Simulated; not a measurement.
**NaH3SO5: gradients before and after relaxing the atoms**

Start: a structure deposited in the COD, atoms as given.

Space group Cc (No. 9); a = 7.7990, b = 7.7900, c = 8.0292 Å, β = 117.36°.

```csv
site,Wyckoff,site symmetry,x,y,z
Na,4a,1,0.5188,0.9723,0.0006
H3,4a,1,0.6790,0.1930,0.2740
H5,4a,1,0.4540,0.2410,0.1540
H7,4a,1,0.1450,0.9570,0.5080
S,4a,1,0.5000,0.6210,0.2500
O11,4a,1,0.8544,0.9904,0.1581
O13,4a,1,0.5848,0.6770,0.1305
O15,4a,1,0.1777,0.0364,0.4263
O17,4a,1,0.4269,0.7583,0.3204
O19,4a,1,0.5490,0.1611,0.2511
```

One atom of each set is listed; the run and its k-mesh use a cell of 20 atoms with edges of 5.51, 5.51, 8.03 Å.

Level of theory: DFT, PBE, plane waves and PAW, scalar-relativistic, 420 eV cutoff, Γ-centred 4×4×3 k-points, Fermi–Dirac smearing 0.02 eV.

The largest force at the start is 1.7 eV/Å. Relaxing the ions at fixed cell moves them by 0.355 Å at most (atom 6, H) and 0.132 Å rms. End positions:

Na (0.5161, 0.9725, 0.9913)
H3 (0.6779, 0.1962, 0.2795)
H5 (0.4664, 0.2601, 0.1983)
H7 (0.1344, 0.9602, 0.5002)
S (0.4994, 0.6153, 0.2444)
O11 (0.8593, 0.9762, 0.1558)
O13 (0.5893, 0.6764, 0.1285)
O15 (0.1785, 0.0330, 0.4218)
O17 (0.4228, 0.7560, 0.3120)
O19 (0.5456, 0.1555, 0.2412)

```csv
site,moved (Å),first shell before,first shell after,V_zz before (10²¹ V/m²),η before
Na,0.068,6 O at 2.33–2.48 Å,6 O at 2.35–2.51 Å,-0.61,0.86
H3,0.055,1 O at 0.98 Å,1 O at 0.98 Å,3.76,0.10
H5,0.355,1 O at 1.01 Å,1 O at 0.98 Å,3.13,0.13
H7,0.082,1 O at 1.02 Å,1 O at 1.02 Å,2.49,0.15
S,0.062,4 O at 1.44–1.60 Å,4 O at 1.47–1.60 Å,5.64,0.13
O11,0.121,1 S at 1.45 Å,1 S at 1.47 Å,12.44,0.17
O13,0.045,1 S at 1.46 Å; also 1 H at 1.64 Å,1 S at 1.48 Å; also 1 H at 1.63 Å,12.92,0.17
O15,0.047,"1 H at 1.02 Å, 1 S at 1.60 Å, angle 117°","1 H at 1.02 Å, 1 S at 1.60 Å, angle 112°",15.41,0.80
O17,0.063,1 S at 1.44 Å,1 S at 1.47 Å,12.16,0.02
O19,0.084,"2 H at 0.98–1.01 Å, angle 109°","2 H at 0.98 Å, angle 104°",-14.53,0.92
```

Problem. How do the gradients change?

Solution. 

```json
{"site": "Na", "V_zz after": "-1.03", "η after": "0.46", "change of V_zz": "-0.42"}
{"site": "H3", "V_zz after": "3.53", "η after": "0.11", "change of V_zz": "-0.23"}
{"site": "H5", "V_zz after": "3.53", "η after": "0.12", "change of V_zz": "+0.40"}
{"site": "H7", "V_zz after": "2.43", "η after": "0.15", "change of V_zz": "-0.06"}
{"site": "S", "V_zz after": "4.95", "η after": "0.14", "change of V_zz": "-0.69"}
{"site": "O11", "V_zz after": "13.07", "η after": "0.15", "change of V_zz": "+0.63"}
{"site": "O13", "V_zz after": "13.33", "η after": "0.08", "change of V_zz": "+0.41"}
{"site": "O15", "V_zz after": "14.50", "η after": "0.94", "change of V_zz": "-0.91"}
{"site": "O17", "V_zz after": "13.11", "η after": "0.03", "change of V_zz": "+0.95"}
{"site": "O19", "V_zz after": "-13.65", "η after": "0.81", "change of V_zz": "+0.88"}
```

The largest change of V_zz is on O17, from 12.16 to 13.11. The whole tensor moves most on O19, by 9.43 along its most changed direction. In per cent, |V_zz| changes by +68 on Na, -6 to +13 on H, -12 on S, -6 to +8 on O (all sites that start above 0.5). Where |V_zz| stays above 0.1, η moves most on Na, from 0.86 to 0.46. The bond to hydrogen gets shorter (H–O from 1.01 to 0.98 Å), and the gradient at hydrogen rises steeply with it.

The lattice is static: at room temperature water may turn and average the couplings of its hydrogen.
Before: At this cell the principal stresses reach 5 GPa in size with PBE, which can matter for small gradients.

Of two timed runs behind this (inputs of 20 atoms), the shorter took 30 s of wall time and the longer 2.1 min, on one thread of Intel Xeon Platinum 8375C (Ice Lake). Launch command: `dft run input.yaml --threads 1 --pin off --max-ram 2560MiB --backend cpu --events-out ev --progress --plain --runs-dir out`. The hosts were shared with other jobs. The program was a development build.
